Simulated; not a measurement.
## Polymorphs of Mg

Computed with an electronic-structure code, DFT PBEsol, scalar-relativistic, plane waves, PAW. All cells share a 420 eV cutoff and Γ-centred k meshes spaced at most 0.3 Å⁻¹ (0.19 for metals, 2π included).

These are static lattice energies at zero pressure. Only the structures computed here compete, so a lower one can exist. The k mesh leaves about 4 meV/atom of noise in metals. No run is spin-polarised.

```csv
#,started from,space group,atoms,V (Å³/atom),ΔE (meV/atom),gap on mesh (eV)
1,database cell,P6_3/mmc (No. 194),2,22.5,0,0.00
2,database cell,R-3m (No. 166),3,22.6,3,0.00
3,database cell,P6_3/mmc (No. 194),4,22.6,6,0.00
4,database cell,Fm-3m (No. 225),1,22.7,14,0.00
5,database cell,I4/mmm (No. 139),1,22.5,29,0.00
6,database cell,Im-3m (No. 229),1,22.5,29,0.00
7,beta-tungsten (A15) type,Pm-3n (No. 223),8,23.0,46,0.00
8,omega type,P6/mmm (No. 191),3,22.8,59,0.00
9,"alpha-gallium type, changed",Fmmm (No. 69),2,24.0,144,0.00
10,database cell,P6/mmm (No. 191),1,25.0,237,0.00
11,beta-tin type,I4_1/amd (No. 141),2,25.1,278,0.00
12,simple cubic type,Pm-3m (No. 221),1,26.9,397,0.00
13,"alpha-boron type, changed",R-3m (No. 166),12,30.3,448,0.00
14,diamond type,Fd-3m (No. 227),2,38.7,827,0.00
```

The first two are tied within the noise. The first: Space group P6_3/mmc (No. 194), hexagonal, a = 3.176 Å, c = 5.156 Å. Around Mg lie 12 Mg at 3.16–3.18 Å.

```xyz
2
Lattice="3.1756 0.0000 0.0000 -1.5878 2.7502 0.0000 0.0000 0.0000 5.1555" Properties=species:S:1:pos:R:3 pbc="T T T"
Mg    0.0000    1.8334    1.2889
Mg    1.5878    0.9167    3.8666
```

The second: Space group R-3m (No. 166), trigonal, a = 3.179 Å, c = 23.203 Å. Mg on Wyckoff site a (1 atom of the primitive cell) is coordinated by 12 Mg at 3.17–3.18 Å; around Mg on Wyckoff site c (2 atoms of the primitive cell) lie 12 Mg at 3.16–3.18 Å.

Time and hardware: 28 of the runs behind this (PBEsol cell relaxation) took 2.3 s to 8.2 min of wall time each (median 34 s), on 1 to 4 threads of various AMD EPYC, Arm Neoverse and Intel Xeon processors (where recorded). Some hosts were shared with other jobs. The program was a development build.
